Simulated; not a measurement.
Sn2Pt: zone-centre modes under pressure

Sn2Pt, Fm-3m, a = 6.457 Å. The structure is a COD entry; whether it is the stable form wasn't checked. The program: PBEsol, PAW, 420 eV, Γ-centred 12×12×12 mesh on 3 atoms, Fermi-Dirac smearing 0.15 eV; no spin polarisation. Cell and atoms are relaxed at each pressure with the symmetry kept; optical modes at Γ by linear response, in cm⁻¹, matched by rank (the highest 2 distinct ones).

```tsv
P (GPa)	V (Å³/atom)	ω1	ω2
0	22.436	130.3	142.6
2	22.034	136.3	148.1
6	21.346	?	?
```

Q: Get each mode's Grüneisen parameter γ = −d ln ω/d ln V from the other rows and predict the missing frequencies.

A: ln(V/V0) = 0.0000, -0.0181, -0.0498; a line through ln(ω/ω0) of the 2 known rows gives ω1: γ = 2.487, predicted 147.5, computed 146.9; ω2: γ = 2.091, predicted 158.2, computed 157.9. The worst miss is 0.4 %, or 3 % of the shift under pressure, so a constant γ serves at that level. In a metal these frequencies hang on the mesh and smearing.

Spin–orbit coupling is left out, which can shift energies with elements as heavy as these.

Time and hardware: 3 timed runs behind this (PBEsol phonon) took 79 to 99 s of wall time each, on one thread of Arm Neoverse V1 or Arm Neoverse V2. Launch command: `dft run input.yaml --threads 1 --pin off --max-ram 3072MiB --backend cpu --events-out ev --progress --plain --runs-dir out`. The hosts were shared, and the program was a development build.
